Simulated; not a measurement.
Ga2O3, 10 atoms in the cell. The typed cell holds 10 atoms: a = 5.322 Å, b = 5.322 Å, c = 5.322 Å, α = 55.82°, β = 55.82°, γ = 55.82°.  The cell isn't the ideal one: all atoms moved at random, sigma 0.15 Å a component.

| Item | Value |
| --- | --- |
| Program | unnamed code |
| Task | relaxation of cell and atoms |
| Functional | PBE |
| Dispersion | D4 |
| Potentials or basis | built-in PAW |
| Cutoff | 420 eV (not typed: the program's choice for these potentials) |
| k mesh | 7 × 7 × 7 |
| Occupations | fermi-dirac, width 0.05 eV |
| Spin | no spin polarisation |

Potentials or basis: built-in PAW.

The run is started by

```sh
$ dft run input.yaml --threads 4 --pin off --max-ram 11264MiB --backend cpu --events-out ev --progress --plain --runs-dir out
```

Hardware: 4 threads of Intel(R) Xeon(R) 6975P-C (Granite Rapids) (shared host).

Estimate the wall time of this run.

It took 2 min on 4 threads of Intel(R) Xeon(R) 6975P-C (Granite Rapids), on a shared host, peak memory 0.96 GiB. Counts: scf iterations 58, plane waves 1911, k points 172, bands 54, ion steps 9.
